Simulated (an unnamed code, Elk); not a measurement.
MgTl: Fourier components of the all-electron density

```
Mg Tl
1.0
     3.63780    0.00000    0.00000
     0.00000    3.63780    0.00000
     0.00000    0.00000    3.63780
Mg Tl
1 1
Direct
  0.00000 0.00000 0.00000
  0.50000 0.50000 0.50000
```

Atom numbers follow the list: Mg1, Tl2.

Structure from Materials Project entry mp-11498 (possibly hypothetical), not relaxed further.

No spin–orbit coupling, which matters for the heavy atoms here.

Level of theory: DFT, PBE, all-electron APW+lo, Dirac cores, scalar-relativistic bands in Elk 11.2.3 with local patches.

Sampling and basis: a Γ-centred 8×8×8 k mesh, Fermi–Dirac smearing of 0.0544 eV, R·Kmax = 8 on the mean sphere radius, lmax = 10, no spin polarisation; Elk's stock basis has no local orbital for empty d or f shells, so empty levels can lie too high; the unnamed code's LAPW agrees with Elk's plain run of this crystal in finding no gap (where the two part, Elk's levels and gaps are left out).

|F| is in electrons for the cell listed above (2 atoms), for atoms at rest (no thermal factor, no anomalous dispersion); h k l refer to that cell's reciprocal vectors, one member of each set of equal d and |F|.

```tsv
h k l	count	d (Å)	sin θ/λ (1/Å)	F modulus (e)
1 0 0	6	3.6378	0.137	64.21
1 -1 0	12	2.5723	0.194	77.90
1 1 1	8	2.1003	0.238	57.45
0 0 2	6	1.8189	0.275	?
1 2 0	24	1.6269	0.307	53.02
1 -2 1	24	1.4851	0.337	65.26
0 2 -2	12	1.2862	0.389	61.11
0 3 0	30	1.2126	0.412	?
3 1 0	24	1.1504	0.435	57.70
1 -3 1	24	1.0968	0.456	45.18
2 -2 -2	8	1.0501	0.476	?
3 -2 0	24	1.0089	0.496	43.43
```

(1) Fill in the row 2 -2 -2.

(2) Fill in the row 0 0 2.

(3) Fill in the row 0 3 0.

(4) What is F(000)?

Answers

(1) |F| = 54.84 e.

(2) |F| = 70.51 e.

(3) |F| = 47.25 e.

(4) The number of electrons in the cell, 93.

Wall-clock with 2 atoms in the input: unnamed code, 22 s, on one thread (processor not recorded). Time covers all that its run computed. The unnamed code was a development build.
